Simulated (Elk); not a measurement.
**ZrPbO3: equation of state with PBE**

The system is ZrPbO3.

```
Pb Zr O
1.0
     4.20893    0.00000    0.00000
     0.00000    4.20893    0.00000
     0.00000    0.00000    4.20893
Pb Zr O
1 1 3
Direct
  0.50000 0.50000 0.50000
  0.00000 0.00000 0.00000
  0.00000 0.50000 0.00000
  0.00000 0.00000 0.50000
  0.50000 0.00000 0.00000
```

The cell is a database's computed one.

```yaml
Program: Elk 11.2.3 (patched build)
Task: equation of state
Functional: PBE
Potentials_or_basis: APW+lo converged
rgkmax: 10
k_mesh: 6 × 6 × 6
Occupations: fermi-dirac, width 0.05 eV
Spin: no spin polarisation
```

| Item | Value |
| --- | --- |
| Equilibrium volume | 14.67 Å³/atom |
| Bulk modulus | 156 GPa |
| Pressure derivative of the bulk modulus | 4.5 |

Energy against volume, from the lowest point:
| volume (Å³/atom) | energy (meV/atom) |
| --- | --- |
| 14.018 | 15.24 |
| 14.316 | 4.26 |
| 14.614 | 0.00 |
| 14.912 | 1.78 |
| 15.211 | 8.94 |
| 15.509 | 20.92 |
| 15.807 | 37.24 |

All runs of the series together: 40 min on 8 threads of Arm Neoverse N1, with other jobs on the host.

The run has no spin-orbit coupling, so splittings on Pb are missing.
